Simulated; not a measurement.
ZnSiP2:

```
Zn P Si
1.0
    -2.68670    2.68670    5.23003
     2.68670   -2.68670    5.23003
     2.68670    2.68670   -5.23003
Zn P Si
2 4 2
Direct
  0.75000 0.25000 0.50000
  0.00000 0.00000 0.00000
  0.14230 0.62500 0.01730
  0.60770 0.12500 0.98270
  0.87500 0.85770 0.48270
  0.37500 0.39230 0.51730
  0.25000 0.75000 0.50000
  0.50000 0.50000 0.00000
```

The cell is a database's computed one.

Base run:

| Property | Result |
| --- | --- |
| Program | unnamed code |
| Functional | PBEsol |
| Potentials or basis | all-electron LAPW, scalar-relativistic |
| Cutoff | 256 eV |
| Density cutoff | 1022 eV |
| Basis error allowed | 0.002 eV/atom |
| k mesh | 7 × 7 × 7 |
| Occupations | fermi-dirac, width 0.05 eV |
| Spin | no spin polarisation |

Its results: band gap on the k mesh 1.19 eV, direct; pressure -0.7 GPa; largest force 0.162 eV/Å.

**Question.** After a change of settings the same cell gave: band gap on the k mesh 1.19 eV, direct; pressure -2.8 GPa; largest force 0.220 eV/Å. Which change was it?
A. functional from PBEsol to PBE
B. basis error allowed from 0.002 eV/atom to 0.001 eV/atom
C. functional from PBEsol to LDA

**Answer.** C.

LDA binds more tightly than PBEsol, so the same cell stands under less pressure.

Not every run made on this cell is shown here.

Wall time of the runs with 8 atoms in the input: PBEsol single point, 63 s; PBEsol band structure, 83 s; LDA band structure, 84 s; PBE band structure, 89 s. They ran on 4 threads of Arm Neoverse V1 or Intel Xeon Platinum 8375C (Ice Lake). Each time covers all that its run computed. The hosts were shared with other jobs. The program was a development build.
